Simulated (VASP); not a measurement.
## TlSn in VASP: convergence with vacuum

Input of the first run (vacuum 4); the others differ in this setting and in those tied to it:

Contents of INCAR:

```
SYSTEM = TlSn
PREC     = Accurate       ! precision mode
ENCUT    = 520            ! plane-wave cutoff, eV
EDIFF    = 1E-6           ! SCF threshold, eV
ISMEAR   = 0              ! smearing method
SIGMA    = 0.02           ! smearing width, eV
LREAL    = .False.        ! projectors in reciprocal space
LASPH    = .True.         ! aspherical terms in the spheres
NELM     = 60             ! most SCF steps
ALGO     = Fast           ! electronic algorithm
ISIF     = 2              ! what is computed and relaxed
LWAVE    = .False.        ! write WAVECAR
LCHARG   = .False.        ! write CHGCAR
LDIPOL   = .True.       
IDIPOL   = 3            
DIPOL    = 0.5 0.5 0.500
GGA      = PS             ! functional
```

File KPOINTS:

```
Automatic mesh
0
Gamma
  7 7 1
  0 0 0
```

POSCAR

```
TlSn
1.0
    3.6147298654      0.0000000000      0.0000000000
    0.0000000000      3.6147298654      0.0000000000
    0.0000000000      0.0000000000     14.9375000000
Sn Tl
3 3
Direct
    0.5000000000      0.5000000000      0.1338912134
    0.5000000000      0.5000000000      0.4267782427
    0.5000000000      0.5000000000      0.7196652720
    0.0000000000      0.0000000000      0.2803347280
    0.0000000000      0.0000000000      0.5732217573
    0.0000000000      0.0000000000      0.8661087866
```

Potentials or basis: VASP PAW PBE potentials, release 64 (Sn_d, Tl_d).

Launch:

```sh
$ cat potpaw_PBE.64/Sn_d/POTCAR potpaw_PBE.64/Tl_d/POTCAR > POTCAR
$ mpirun -np 1 vasp_std > vasp.out
```

Hardware: 1 thread of Intel(R) Xeon(R) Platinum 8488C (Sapphire Rapids) (shared host).

The values tried are 4, 6, 8, 10, 12, 15, 20, loosest first. From which on does the energy stay within 1 meV/atom of the tightest run that finished?

From 8 on.

```tsv
vacuum	energy less the tightest run, at zero smearing (meV/atom)	largest force (eV/Å)	SCF cycles	CPU time (s)	peak memory (GiB)
4	-15.80	0.344	16	90	0.32
6	1.57	0.150	18	130	0.34
8	0.24	0.141	18	140	0.36
10	0.06	0.142	19	170	0.4
12	0.00	0.142	22	220	0.41
15	0.01	0.142	24	280	0.46
20	0.00	0.142	24	350	0.51
```

Against the tightest run, the largest force stays within 0.005 eV/Å from 8 on. The tightest run that finished is the yardstick and may itself not be fully converged.

Caveat, for the tightest run too: the PAW data sets were made with another functional, which shifts forces and pressure a little. The run has no spin-orbit coupling, so splittings on Tl are missing.
